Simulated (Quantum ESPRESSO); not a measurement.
# Mo2C (P-3m1) in Quantum ESPRESSO: further runs

One crystal, Mo2C, is run at these levels: PBEsol+U; tasks: single point.

Program: Quantum ESPRESSO 7.5. These are calculated values, not measurements. Logs are shortened: lines on timing, memory, paths and dates and some standing lists are left out, and cuts for length are marked.

## Step 1: The crystal as given

The structure is trigonal, space group P-3m1 (No. 164). The conventional cell has a = 3.056 Å, b = 3.056 Å, c = 4.639 Å, α = 90.00°, β = 90.00°, γ = 120.00°. Around Mo (site symmetry 3m) lie 3 C at 2.11 Å. C (site symmetry -3m) has 6 Mo at 2.11 Å as nearest neighbours.

The cell comes from a database or a generator and needn't be the stable form of this composition.

## Step 2: Single point, PBEsol+U

The input, pw.in:

```
&CONTROL
  calculation = 'scf'
  prefix = 'pwscf'
  outdir = './tmp'
  pseudo_dir = './pseudo'
  tprnfor = .true.
  tstress = .true.
  disk_io = 'nowf'
/
&SYSTEM
  ibrav = 0
  nat = 3
  ntyp = 2
  ecutwfc = 45
  ecutrho = 360
  nbnd = 27
  occupations = 'smearing'
  smearing = 'fd'
  degauss = 0.00367493
/
&ELECTRONS
  conv_thr = 6d-10
  electron_maxstep = 120
  mixing_beta = 0.3
/
ATOMIC_SPECIES
Mo    95.9500 mo_pbesol_v1.uspp.F.UPF
C     12.0110 c_pbesol_v1.2.uspp.F.UPF
CELL_PARAMETERS bohr
   5.7750969593    0.0000000000    0.0000000000
  -2.8875484796    5.0013806760    0.0000000000
   0.0000000000    0.0000000000    8.7663579505
ATOMIC_POSITIONS bohr
Mo     2.8875484799    1.6671268918    6.5767984884
Mo    -0.0000000003    3.3342537842    2.1895594621
C      0.0000000000    0.0000000000    4.3831789752
K_POINTS automatic
10 10 6 0 0 0
HUBBARD {ortho-atomic}
U Mo-4d 2.0
```

Potentials or basis: GBRV 1.5 PBEsol.

On the command line:

```sh
> OMP_NUM_THREADS=1 mpirun -n 2 pw.x -nk 2 -in pw.in > pw.out
```

pw.out:

```text
This program is part of the open-source Quantum ESPRESSO suite
     for quantum simulation of materials; please cite
[... 13 lines left out ...]
     --------------------
     sticks:   dense  smooth     PW     G-vecs:    dense   smooth      PW
     Sum         835     421    121                29195    10393    1761

     Using Slab Decomposition

     bravais-lattice index     =            0
     lattice parameter (alat)  =       5.7751  a.u.
     unit-cell volume          =     253.2027 (a.u.)^3
     number of atoms/cell      =            3
     number of atomic types    =            2
     number of electrons       =        32.00
     number of Kohn-Sham states=           27
     kinetic-energy cutoff     =      45.0000  Ry
     charge density cutoff     =     360.0000  Ry
     scf convergence threshold =      6.0E-10
     mixing beta               =       0.3000
     number of iterations used =            8  plain     mixing
     Exchange-correlation= SLA  PW   PSX  PSC
                           (   1   4  10   8   0   0   0)
     Hubbard projectors: ortho-atomic
     Hubbard parameters of DFT+U (Dudarev formulation) in eV:
     U(Mo-4d) =  2.0000

     Internal variables: lda_plus_u =T, lda_plus_u_kind = 0

     Internal variables: orbital_resolved =F, hub_pot_fix =F, apply_U = F

     celldm(1)=   5.775097  celldm(2)=   0.000000  celldm(3)=   0.000000
     celldm(4)=   0.000000  celldm(5)=   0.000000  celldm(6)=   0.000000

     crystal axes: (cart. coord. in units of alat)
               a(1) = (   1.000000   0.000000   0.000000 )
               a(2) = (  -0.500000   0.866025   0.000000 )
               a(3) = (   0.000000   0.000000   1.517959 )

     reciprocal axes: (cart. coord. in units 2 pi/alat)
               b(1) = (  1.000000  0.577350 -0.000000 )
               b(2) = (  0.000000  1.154701  0.000000 )
               b(3) = (  0.000000 -0.000000  0.658780 )

     PseudoPot. # 1 for Mo read from file:
     mo_pbesol_v1.uspp.F.UPF
     Pseudo is Ultrasoft + core correction, Zval = 14.0
     Generated by new atomic code, or converted to UPF format
     Using radial grid of  889 points,  6 beta functions with:
                l(1) =   0
                l(2) =   0
                l(3) =   1
                l(4) =   1
                l(5) =   2
                l(6) =   2
     Q(r) pseudized with  6 coefficients,  rinner =    1.000   1.000   1.000
                                                       1.000   1.000

     PseudoPot. # 2 for C  read from file:
     c_pbesol_v1.2.uspp.F.UPF
     Pseudo is Ultrasoft + core correction, Zval =  4.0
     Generated by new atomic code, or converted to UPF format
     Using radial grid of  721 points,  4 beta functions with:
                l(1) =   0
                l(2) =   0
                l(3) =   1
                l(4) =   1
     Q(r) pseudized with  8 coefficients,  rinner =    1.100   1.100   1.100

     atomic species   valence    mass     pseudopotential
     Mo               14.00    95.95000     Mo( 1.00)
     C                 4.00    12.01100     C ( 1.00)

     12 Sym. Ops., with inversion, found

   Cartesian axes

     site n.     atom                  positions (alat units)
         1        Mo     tau(   1) = (   0.5000000   0.2886751   1.1388204  )
         2        Mo     tau(   2) = (  -0.0000000   0.5773503   0.3791381  )
         3        C      tau(   3) = (   0.0000000   0.0000000   0.7589793  )

     number of k points=    72  Fermi-Dirac smearing, width (Ry)=  0.0037
                       cart. coord. in units 2pi/alat
        k(    1) = (   0.0000000   0.0000000   0.0000000), wk =   0.0033333
        k(    2) = (   0.0000000   0.0000000   0.1097966), wk =   0.0066667
        k(    3) = (   0.0000000   0.0000000   0.2195932), wk =   0.0066667
        k(    4) = (   0.0000000   0.0000000  -0.3293898), wk =   0.0033333
        k(    5) = (   0.0000000   0.1154701   0.0000000), wk =   0.0200000
        k(    6) = (   0.0000000   0.1154701   0.1097966), wk =   0.0200000
[... 64 lines left out ...]
        k(   71) = (  -0.2000000   0.4618802  -0.1097966), wk =   0.0400000
        k(   72) = (  -0.2000000   0.4618802  -0.2195932), wk =   0.0400000

     Dense  grid:    29195 G-vectors     FFT dimensions: (  36,  36,  54)

     Smooth grid:    10393 G-vectors     FFT dimensions: (  25,  25,  40)

     Initial potential from superposition of free atoms

     starting charge      31.9980, renormalised to      32.0000

     STARTING HUBBARD OCCUPATIONS:

     =================== HUBBARD OCCUPATIONS ===================
     ------------------------ ATOM    1 ------------------------
     Tr[ns(  1)] =   4.00000
     eigenvalues:
       0.400  0.400  0.400  0.400  0.400
     eigenvectors (columns):
       1.000  0.000  0.000  0.000  0.000
       0.000  1.000  0.000  0.000  0.000
       0.000  0.000  1.000  0.000  0.000
       0.000  0.000  0.000  1.000  0.000
       0.000  0.000  0.000  0.000  1.000
     occupation matrix ns (before diag.):
       0.400  0.000  0.000  0.000  0.000
       0.000  0.400  0.000  0.000  0.000
       0.000  0.000  0.400  0.000  0.000
       0.000  0.000  0.000  0.400  0.000
       0.000  0.000  0.000  0.000  0.400
     ------------------------ ATOM    2 ------------------------
     Tr[ns(  2)] =   4.00000
     eigenvalues:
       0.400  0.400  0.400  0.400  0.400
     eigenvectors (columns):
       1.000  0.000  0.000  0.000  0.000
       0.000  1.000  0.000  0.000  0.000
       0.000  0.000  1.000  0.000  0.000
       0.000  0.000  0.000  1.000  0.000
       0.000  0.000  0.000  0.000  1.000
     occupation matrix ns (before diag.):
       0.400  0.000  0.000  0.000  0.000
       0.000  0.400  0.000  0.000  0.000
       0.000  0.000  0.400  0.000  0.000
       0.000  0.000  0.000  0.400  0.000
       0.000  0.000  0.000  0.000  0.400

     Number of occupied Hubbard levels =    8.0000

     Atomic wfc used for Hubbard projectors are orthogonalized

     Starting wfcs are   30 randomized atomic wfcs

     Self-consistent Calculation

     iteration #  1     ecut=    45.00 Ry     beta= 0.30
     Davidson diagonalization with overlap
     ethr =  1.00E-02,  avg # of iterations =  4.1

     =================== HUBBARD OCCUPATIONS ===================
     ------------------------ ATOM    1 ------------------------
     Tr[ns(  1)] =   4.34878
     eigenvalues:
       0.412  0.412  0.449  0.449  0.452
     eigenvectors (columns):
      -0.000 -0.000 -0.000  0.000  1.000
       0.300  0.349  0.075 -0.885  0.000
       0.349 -0.300 -0.885 -0.075 -0.000
       0.673 -0.579  0.458  0.039  0.000
       0.579  0.673 -0.039  0.458 -0.000
     occupation matrix ns (before diag.):
       0.452  0.000  0.000  0.000  0.000
       0.000  0.441  0.000 -0.000 -0.015
       0.000  0.000  0.441 -0.015  0.000
       0.000 -0.000 -0.015  0.420 -0.000
       0.000 -0.015  0.000 -0.000  0.420
     ------------------------ ATOM    2 ------------------------
     Tr[ns(  2)] =   4.34878
     eigenvalues:
       0.412  0.412  0.449  0.449  0.452
     eigenvectors (columns):
      -0.000 -0.000 -0.000  0.000  1.000
       0.300  0.349  0.075 -0.885  0.000
       0.349 -0.300 -0.885 -0.075 -0.000
       0.673 -0.579  0.458  0.039  0.000
       0.579  0.673 -0.039  0.458 -0.000
     occupation matrix ns (before diag.):
       0.452  0.000  0.000  0.000  0.000
       0.000  0.441  0.000 -0.000 -0.015
       0.000  0.000  0.441 -0.015  0.000
       0.000 -0.000 -0.015  0.420 -0.000
       0.000 -0.015  0.000 -0.000  0.420

     Number of occupied Hubbard levels =    8.6976

     total energy              =    -289.68272384 Ry
     estimated scf accuracy    <       0.59872350 Ry

     iteration #  2     ecut=    45.00 Ry     beta= 0.30
     Davidson diagonalization with overlap
     ethr =  1.87E-03,  avg # of iterations =  1.5
[... 67 lines left out ...]
     iteration # 12     ecut=    45.00 Ry     beta= 0.30
     Davidson diagonalization with overlap
     ethr =  2.86E-12,  avg # of iterations =  1.8

     End of self-consistent calculation

     =================== HUBBARD OCCUPATIONS ===================
     ------------------------ ATOM    1 ------------------------
     Tr[ns(  1)] =   4.79353
     eigenvalues:
       0.450  0.450  0.469  0.514  0.514
     eigenvectors (columns):
      -0.000  0.000  1.000  0.000 -0.000
       0.383  0.399  0.000 -0.071 -0.830
       0.399 -0.383  0.000 -0.830  0.071
       0.601 -0.577  0.000  0.551 -0.047
       0.577  0.601  0.000  0.047  0.551
     occupation matrix ns (before diag.):
       0.469  0.000  0.000  0.000  0.000
       0.000  0.494  0.000 -0.000 -0.029
       0.000  0.000  0.494 -0.029  0.000
       0.000 -0.000 -0.029  0.470 -0.000
       0.000 -0.029  0.000 -0.000  0.470
     ------------------------ ATOM    2 ------------------------
     Tr[ns(  2)] =   4.79353
     eigenvalues:
       0.450  0.450  0.469  0.514  0.514
     eigenvectors (columns):
      -0.000  0.000  1.000  0.000 -0.000
       0.383  0.399  0.000 -0.071 -0.830
       0.399 -0.383  0.000 -0.830  0.071
       0.601 -0.577  0.000  0.551 -0.047
       0.577  0.601  0.000  0.047  0.551
     occupation matrix ns (before diag.):
       0.469  0.000  0.000  0.000  0.000
       0.000  0.494  0.000 -0.000 -0.029
       0.000  0.000  0.494 -0.029  0.000
       0.000 -0.000 -0.029  0.470 -0.000
       0.000 -0.029  0.000 -0.000  0.470

     Number of occupied Hubbard levels =    9.5871

          k = 0.0000 0.0000 0.0000 (  1303 PWs)   bands (ev):

   -41.5632 -41.3965 -16.1411 -15.4300 -15.4300 -15.2814 -15.2814 -15.1213
     6.9254  12.7351  14.9411  14.9411  17.4745  18.7201  18.7535  18.7535
    18.8999  18.8999  20.5777  20.5777  22.0122  26.8367  26.8367  27.6252
    31.2569  33.8363  36.0983
[... 129 lines left out ...]
   -41.4259 -41.4207 -16.0477 -16.0016 -15.4929 -15.4514 -15.3938 -15.3685
     7.9038  12.9570  14.5550  15.1445  16.4422  17.6385  18.3356  19.4927
    20.6936  21.2529  21.5930  21.8075  23.7156  26.4911  28.0392  28.9299
    29.8809  33.3012  33.3144

          k = 0.0000-0.5774 0.0000 (  1308 PWs)   bands (ev):

   -41.4444 -41.3900 -16.0082 -15.8069 -15.7107 -15.6269 -15.3836 -15.3382
     8.0343  12.9507  14.6350  14.8906  15.2044  17.2903  18.7168  21.1812
    21.9244  22.4965  22.5951  22.8409  23.1686  23.5752  27.1457  28.7218
    30.5910  33.0909  33.9442

          k = 0.0000-0.5774 0.1098 (  1302 PWs)   bands (ev):

   -41.4408 -41.3936 -16.0536 -15.8658 -15.6311 -15.6085 -15.3576 -15.3549
     8.0094  12.9175  14.7370  14.7489  15.5195  17.4591  18.6747  20.8973
    21.5384  22.0719  22.2749  22.7634  23.0499  24.6426  27.5105  28.2615
    31.2293  32.3948  33.6896

          k = 0.0000-0.5774 0.2196 (  1286 PWs)   bands (ev):

   -41.4308 -41.4034 -16.0967 -15.9799 -15.5584 -15.4892 -15.4093 -15.3316
     7.9621  12.8544  14.5587  15.0086  16.0973  17.8128  18.5959  19.9705
    21.1910  21.5085  22.1345  22.6354  22.7840  25.9116  27.7224  28.3634
    30.9814  32.5982  32.9045

          k = 0.0000-0.5774-0.3294 (  1296 PWs)   bands (ev):

   -41.4188 -41.4154 -16.0885 -16.0527 -15.5062 -15.4625 -15.3905 -15.3618
     7.9397  12.8213  14.5012  15.1604  16.3794  18.1182  18.4932  19.5414
    20.6857  21.5563  22.0674  22.5911  22.6311  26.4578  27.5628  28.9917
    30.2632  32.5710  33.1447
[... 332 lines left out ...]
   -41.4313 -41.4033 -16.0099 -15.9061 -15.6953 -15.5538 -15.4150 -15.2937
     8.0285  13.5400  14.1152  14.8248  17.0224  17.2184  17.8243  19.1241
    20.7779  21.6613  22.4573  22.7099  23.8579  25.6522  28.1953  29.0635
    30.7058  31.8083  33.0995

     the Fermi energy is    19.9779 ev

!    total energy              =    -289.81695449 Ry
     estimated scf accuracy    <          7.9E-12 Ry
     smearing contrib. (-TS)   =      -0.00119742 Ry
     internal energy E=F+TS    =    -289.81575708 Ry

     The total energy is F=E-TS. E is the sum of the following terms:
     one-electron contribution =     -40.32180298 Ry
     hartree contribution      =      39.60162334 Ry
     xc contribution           =     -42.04953130 Ry
     ewald contribution        =    -247.41169663 Ry
     Hubbard energy            =       0.36565049 Ry

     convergence has been achieved in  12 iterations

     Forces acting on atoms (cartesian axes, Ry/au):

     atom    1 type  1   force =     0.00000000    0.00000000   -0.00446690
     atom    2 type  1   force =     0.00000000    0.00000000    0.00446690
     atom    3 type  2   force =     0.00000000    0.00000000    0.00000000

     Total force =     0.006317     Total SCF correction =     0.000017

     Computing stress (Cartesian axis) and pressure

          total   stress  (Ry/bohr**3)                   (kbar)     P=      -63.62
  -0.00047118   0.00000000   0.00000000          -69.31        0.00        0.00
   0.00000000  -0.00047118   0.00000000            0.00      -69.31        0.00
   0.00000000   0.00000000  -0.00035506            0.00        0.00      -52.23

=------------------------------------------------------------------------------=
   JOB DONE.
=------------------------------------------------------------------------------=
```

Wall time 55 s (2 MPI ranks of Intel Xeon at 2.50GHz (Skylake/Cascade Lake), shared host); peak memory 0.28 GiB.

Results:

* Free energy: -3943.1605 eV
* Pressure: -6.4 GPa
* Largest force: 0.115 eV/Å
* Band gap on the k mesh: none (metal or under the smearing width)

Forces in eV/Å, atoms in the order of the input:
```
Mo   0.000  0.000 -0.115
Mo   0.000  0.000  0.115
C    0.000  0.000  0.000
```

Stress tensor (GPa, compression positive):
```
-6.93  0.00  0.00
 0.00 -6.93  0.00
 0.00  0.00 -5.22
```

Eigenvalues of the final occupation matrices:
```tsv
site	spin	trace	eigenvalues
Mo 1 4d	each	2.40	0.45 0.45 0.47 0.51 0.51
Mo 2 4d	each	2.40	0.45 0.45 0.47 0.51 0.51
```

Caveat: U without spin polarisation on a metal has little footing; the U is typed as a test and isn't derived for this compound.

## Step 3: Single point, PBEsol+U

Changes to pw.in since step 2:

```diff
@@ -39,2 +39,2 @@
 HUBBARD {ortho-atomic}
-U Mo-4d 2.0
+U Mo-4d 3.0
```

Potentials or basis: GBRV 1.5 PBEsol.

On the command line:

```sh
> OMP_NUM_THREADS=1 mpirun -n 2 pw.x -nk 2 -in pw.in > pw.out
```

Wall time 58 s (2 MPI ranks of Intel Xeon at 2.50GHz (Skylake/Cascade Lake), shared host); peak memory 0.28 GiB.

The run converged. Its results:

* Free energy: -3940.6743 eV
* Pressure: -6.2 GPa
* Largest force: 0.101 eV/Å
* Band gap on the k mesh: none (metal or under the smearing width)

Forces on the atoms (eV/Å):
```
Mo   0.000  0.000 -0.101
Mo   0.000  0.000  0.101
C    0.000  0.000  0.000
```

Stress tensor (GPa, compression positive):
```
-6.67  0.00  0.00
 0.00 -6.67  0.00
 0.00  0.00 -5.23
```

Levels at points of the mesh, in eV from the Fermi level:
```tsv
k point	band 12	band 13	band 14	band 15	band 16	band 17	band 18	band 19	band 20	band 21
(0.00, 0.00, 0.00)	-5.06	-2.53	-1.25	-1.24	-1.24	-1.08	-1.08	0.62	0.62	2.03
(0.00, 0.00, -0.50)	-5.37	-2.61	-2.02	-1.99	-1.99	0.62	0.62	1.39	1.39	3.65
(0.00, -0.50, 0.00)	-5.12	-4.75	-2.71	-1.28	1.23	1.90	2.52	2.64	2.87	3.18
(0.00, -0.50, -0.50)	-4.85	-3.58	-1.89	-1.51	-0.48	0.71	1.60	2.11	2.61	2.66
```

Eigenvalues of the final occupation matrices:
```
   site  spin  trace               eigenvalues
Mo 1 4d  each   2.40  0.45 0.45 0.47 0.52 0.52
Mo 2 4d  each   2.40  0.45 0.45 0.47 0.52 0.52
```

Caveat: U without spin polarisation on a metal has little footing; the U is typed as a test and isn't derived for this compound.

## Step 4: Single point, PBEsol+U

Changes to pw.in since step 3:

```diff
@@ -39,2 +39,2 @@
 HUBBARD {ortho-atomic}
-U Mo-4d 3.0
+U Mo-4d 4.0
```

On the command line:

```sh
> OMP_NUM_THREADS=1 mpirun -n 2 pw.x -nk 2 -in pw.in > pw.out
```

It took 59 s on 2 MPI ranks of Intel Xeon at 2.50GHz (Skylake/Cascade Lake), shared host; peak memory 0.28 GiB.

Results (log left out):

| Item | Value |
| --- | --- |
| Free energy | -3938.1910 eV |
| Pressure | -6.0 GPa |
| Largest force | 0.090 eV/Å |
| Band gap on the k mesh | none (metal or under the smearing width) |

Forces in eV/Å, atoms in the order of the input:
```
Mo   0.000  0.000 -0.090
Mo   0.000  0.000  0.090
C    0.000  0.000  0.000
```

Stress tensor (GPa, compression positive):
```
-6.34  0.00  0.00
 0.00 -6.34  0.00
 0.00  0.00 -5.25
```

Levels at points of the mesh, in eV from the Fermi level:
```
             k point  band 12  band 13  band 14  band 15  band 16  band 17  band 18  band 19  band 20  band 21
  (0.00, 0.00, 0.00)    -5.10    -2.56    -1.29    -1.29    -1.24    -1.07    -1.07     0.64     0.64     2.02
 (0.00, 0.00, -0.50)    -5.41    -2.60    -2.03    -1.96    -1.96     0.55     0.55     1.41     1.41     3.63
 (0.00, -0.50, 0.00)    -5.16    -4.72    -2.74    -1.30     1.26     1.84     2.51     2.66     2.87     3.18
(0.00, -0.50, -0.50)    -4.89    -3.55    -1.92    -1.54    -0.54     0.72     1.63     2.13     2.60     2.67
```

Eigenvalues of the final occupation matrices:
| site | spin | trace | eigenvalues |
| --- | --- | --- | --- |
| Mo 1 4d | each | 2.39 | 0.44 0.44 0.46 0.52 0.52 |
| Mo 2 4d | each | 2.39 | 0.44 0.44 0.46 0.52 0.52 |

Caveat: U without spin polarisation on a metal has little footing; the U is typed as a test and isn't derived for this compound.

## Step 5: Overview

| U | gap on the mesh (eV) | pressure (GPa) | largest force (eV/Å) |
| --- | --- | --- | --- |
| Mo d U = 2 eV | none | -6.4 | 0.11 |
| Mo d U = 3 eV | none | -6.2 | 0.10 |
| Mo d U = 4 eV | none | -6.0 | 0.09 |

Alike in all rows: task single point; level PBEsol+U; potentials or basis GBRV 1.5 PBEsol; no spin polarisation; cell as given; k mesh 10 × 10 × 6; cutoff (eV) 612; smearing fermi-dirac 0.05 eV.

Every run on the cell as given and a fine mesh finds a metal.

Caveats: U without spin polarisation on a metal has little footing; the U is typed as a test and isn't derived for this compound.

Total energies depend on the potentials used, so only differences within one code and one set of settings carry meaning.
